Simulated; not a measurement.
## Two states of FeCO3

```xyz
20
Lattice="0.0000 2.6807 10.1603 4.6431 0.0000 0.0000 0.0000 -2.6807 5.0802" Properties=species:S:1:pos:R:3 pbc="T T T"
Fe    0.0000    0.0000    0.0000
Fe    2.3215    1.3403    5.0802
Fe    2.3215   -1.3403    2.5401
Fe    0.0000    0.0000    7.6202
C     0.0000    0.0000    3.8101
C     2.3215    1.3403    8.8903
C     2.3215   -1.3403    6.3502
C     0.0000    0.0000   11.4303
O     1.2735    0.0000    3.8101
O     3.5950    1.3403    8.8903
O     4.0064   -1.5778    8.8903
O     1.6848   -0.2375   13.9704
O     4.0064   -1.1029    3.8101
O     1.6848    0.2375    8.8903
O     1.0481   -1.3403    6.3502
O     3.3696    0.0000   11.4303
O     2.9583    0.2375    1.2700
O     0.6367    1.5778    6.3502
O     2.9583   -0.2375    6.3502
O     0.6367    1.1029   11.4303
```

The numbers come from plane-wave PAW DFT: PBE, with U_eff = 3.58 eV on Fe d (all-electron-ortho-atomic projectors), 420 eV, 3×4×5 (shifted by 0, 0, 0.5 steps) k points, fermi-dirac occupations (width 0.1 eV). Nothing was relaxed.

State A: Fe1 up, Fe2 down, Fe3 up, Fe4 down (collinear spin). State B: Fe1 up, Fe2 up, Fe3 down, Fe4 down (collinear spin).

Task: Which state is lower, and how do they differ?

Result: They are level within 1 meV an atom.

```
state  free energy (meV/atom)  largest moment in a small sphere (μB)  net moment (μB/cell)  gap on mesh (eV)  pressure (GPa)  largest force (eV/Å)
    A                     0.6                                   3.45                  0.00              3.30            12.9                  1.09
    B                     0.0                                   3.45                  0.00              3.05            12.9                  1.11
```

Origin: a database entry at a rescaled volume. Caveats: an odd or shifted mesh can miss the band edges, so this level's true gap may be smaller; atoms or cell far from equilibrium; gaps of Fe, Co and Ni magnets come out low on these datasets.

Timing: of two timed runs behind this (inputs of 20 atoms), the shorter took 1.8 min of wall time and the longer 1.9 min, on 4 threads (processor not recorded). The program was a development build.
